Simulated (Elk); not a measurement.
**SiTe2: equation of state with PBE**

SiTe2:

```
Te Si
1.0
     3.80047    0.00000    0.00000
    -1.90024    3.29130    0.00000
     0.00000    0.00000    7.07909
Te Si
2 1
Cartesian
  1.9002 1.0971 1.6041
  0.0000 2.1942 5.4750
  0.0000 0.0000 0.0000
```

The cell comes from a database or a generator and needn't be the stable form of this composition.

| Property | Result |
| --- | --- |
| Program | Elk 11.2.3 (patched build) |
| Task | equation of state |
| Functional | PBE |
| Potentials or basis | APW+lo converged |
| rgkmax | 10 |
| k mesh | 8 × 8 × 4 |
| Occupations | fermi-dirac, width 0.05 eV |
| Spin | no spin polarisation |
| Local orbitals added to the species files | ["Si d"] |
| Muffin-tin radii | Si 2.2, Te 2.6 bohr |
| gmaxvr | 20 |
| lmaxapw | 10 |
| lmaxo | 8 |
| nrmtscf | 1.5 |
| nxlo | 2 |
| lorbcnd | yes |
| nempty | 8 |
| epspot | 1e-06 |
| epsengy | 1e-05 |
| maxscl | 120 |
| tforce | yes |

```json
{
 "Equilibrium volume": "29.88 Å³/atom",
 "Bulk modulus at fixed shape and positions": "51 GPa",
 "Pressure derivative of the bulk modulus": "4.6"
}
```

Energy against volume, from the lowest point:
```
volume (Å³/atom)  energy (meV/atom)
          27.745              27.95
          28.336              13.95
          28.926               4.96
          29.516               0.47
          30.107               0.00
          30.697               3.13
          31.287               9.47
```

All runs of the series together: 7.6 min on 4 threads of Intel(R) Xeon(R) Platinum 8488C (Sapphire Rapids), with other jobs on the host.

Caveat: the cell was scaled at fixed shape and fractional positions, which overstates the stiffness of a crystal with free parameters, most of all of layers and chains; this functional lacks dispersion, which binds the layers, so the pressure and a relaxed spacing across them are unreliable. Spin-orbit coupling is left out, which matters for the levels of Te.
